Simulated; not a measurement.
The system is LuC2.

```
Lu C
1.0
    -1.78296    1.78296    3.02895
     1.78296   -1.78296    3.02895
     1.78296    1.78296   -3.02895
Lu C
1 2
Direct
  0.00000 0.00000 0.00000
  0.39206 0.39206 0.00000
  0.60794 0.60794 0.00000
```

The cell comes from a database or a generator and needn't be the stable form of this composition.

Base run:

- Program: an electronic-structure code
- Functional: PBEsol
- Potentials or basis: all-electron LAPW, scalar-relativistic
- Cutoff: 566 eV (chosen from the basis error)
- Basis error allowed: 0.002 eV/atom
- k mesh: 10 × 10 × 10
- Occupations: fermi-dirac, width 0.05 eV
- Spin: no spin polarisation

Its results: pressure -5.1 GPa; largest force 0.004 eV/Å.

Task: The run is repeated on the same cell with these changes: functional from PBEsol to LDA. What comes out?

Result: Pressure -9.5 GPa; largest force 0.427 eV/Å.

LDA binds more tightly than PBEsol, so the same cell stands under less pressure.

Wall times with 3 atoms in the input: PBEsol band structure, 41 s; LDA band structure, 45 s. They ran on 2 threads of Intel Xeon Platinum 8375C (Ice Lake). Each time covers all that its run computed. The hosts were shared with other jobs. The program was a development build.
